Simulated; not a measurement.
**How the functional moves the response of Al (Fm-3m) (PBEsol, r²SCAN)**

```
Al
1.0
     0.00000    2.00806    2.00806
     2.00806    0.00000    2.00806
     2.00806    2.00806    0.00000
Al
1
Direct
  0.00000 0.00000 0.00000
```

This cell (16.19 Å³ an atom) was relaxed by PAW under PBEsol, and each functional gets its own cell relaxed so. Quantity: elastic moduli (Hill averages, relaxed ions; θ_D from sound speeds over directions).

Runs: (1) PBEsol, all-electron LAPW, scalar-relativistic; k mesh 22×22×22, strains of ±0.005, Fermi-Dirac smearing of 0.100 eV, basis error target 1 meV/atom. (2) r²SCAN, all-electron LAPW, scalar-relativistic; k mesh 26×26×26, strains of ±0.005, Fermi-Dirac smearing of 0.100 eV, basis error target 1 meV/atom.

Under PBEsol: B = 81.8 GPa, G = 41.8 GPa, C11 = 135 GPa, C44 = 42.9 GPa, ν = 0.281, θ_D = 510 K.

Which way does r²SCAN move the volume, and by how much?

a = 3.994 Å, 15.93 Å³ an atom: 1.6 % smaller.

What does r²SCAN give for these quantities?

| quantity | PBEsol | r²SCAN | change |
| --- | --- | --- | --- |
| B | 81.8 GPa | 92.1 GPa | +13 % |
| G | 41.8 GPa | 47.7 GPa | +14 % |
| C11 | 135 GPa | 146 GPa | +8 % |
| C44 | 42.9 GPa | 53.2 GPa | +24 % |
| ν | 0.281 | 0.279 | under 1 % |
| θ_D | 510 K | 542 K | +6 % |

Known limits: responses of metals move with mesh and smearing.

Wall times: PBEsol elastic-constant run, 2.4 min on one thread of AMD EPYC 7R43 (Zen 3); r2SCAN elastic-constant run, 2.6 min on one thread of Intel Xeon Platinum 8488C (Sapphire Rapids). The times give a sense of scale, and aren't a controlled comparison. The hosts were shared, so the times are rough. The program was a development build.
